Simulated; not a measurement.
## CaTiO3: field gradients at two levels of theory

Cell: a computed structure from the Materials Project (it need not be an observed phase), atoms as given.

```yaml
crystal:
  lattice:
    - [3.80629, -3.84643, 0.00000]
    - [3.80629, 3.84643, 0.00000]
    - [0.00000, 0.00000, 7.68510]
  atoms:
    - { symbol: Ca, position: [0.51440, 0.48560, 0.25000] }
    - { symbol: Ca, position: [0.48560, 0.51440, 0.75000] }
    - { symbol: Ca, position: [0.01092, 0.98908, 0.25000] }
    - { symbol: Ca, position: [0.98908, 0.01092, 0.75000] }
    - { symbol: Ti, position: [0.00000, 0.50000, 0.50000] }
    - { symbol: Ti, position: [0.00000, 0.50000, 0.00000] }
    - { symbol: Ti, position: [0.50000, 0.00000, 0.50000] }
    - { symbol: Ti, position: [0.50000, 0.00000, 0.00000] }
    - { symbol: O, position: [0.94976, 0.46008, 0.25000] }
    - { symbol: O, position: [0.05024, 0.53992, 0.75000] }
    - { symbol: O, position: [0.53992, 0.05024, 0.25000] }
    - { symbol: O, position: [0.46008, 0.94976, 0.75000] }
    - { symbol: O, position: [0.29119, 0.70881, 0.04402] }
    - { symbol: O, position: [0.70881, 0.29119, 0.54402] }
    - { symbol: O, position: [0.70881, 0.29119, 0.95598] }
    - { symbol: O, position: [0.29119, 0.70881, 0.45598] }
    - { symbol: O, position: [0.20575, 0.20575, 0.00000] }
    - { symbol: O, position: [0.79425, 0.79425, 0.50000] }
    - { symbol: O, position: [0.79425, 0.79425, 0.00000] }
    - { symbol: O, position: [0.20575, 0.20575, 0.50000] }
```

Sites (sets of like atoms) are named by element and the number of their first atom in this list.

First run. All values are calculated (DFT, PBE, plane waves and PAW, scalar-relativistic, 420 eV cutoff, Γ-centred 4×4×3 k-points, Fermi–Dirac smearing 0.02 eV), not measured.

```csv
site,atom,V_zz (10²¹ V/m²),η
Ca1,1,-4.03,0.65
Ca3,3,-1.76,0.89
Ti,5,-0.24,0.64
O9,9,1.14,0.77
O13,13,-1.65,0.62
O17,17,1.08,0.25
```

Second run. The same atoms and settings, except that the functional is r2SCAN and the cutoff is 500 eV.

Task: What does the second run give?

Result: 

```
site  atom   V_zz     η  change of V_zz
 Ca1     1  -4.21  0.65           -0.18
 Ca3     3  -1.83  0.92           -0.07
  Ti     5  -0.27  0.51           -0.03
  O9     9   1.40  0.65           +0.26
 O13    13  -1.82  0.79           -0.17
 O17    17   1.33  0.20           +0.25
```

The largest change of V_zz is on O9, from 1.14 to 1.40. In per cent, |V_zz| changes by +4 on Ca, +10 to +24 on O (all sites that start above 0.5). Where |V_zz| stays above 0.1, η moves most on O13, from 0.62 to 0.79.

Run times: of two timed runs behind this (inputs of 20 atoms), the shorter took 30 s of wall time and the longer 58 s, on one thread of Arm Neoverse V2. Launch command: `dft run input.yaml --threads 1 --pin off --max-ram 2560MiB --backend cpu --events-out ev --progress --plain --runs-dir out`. The hosts were shared, so the times are rough. The program was a development build.
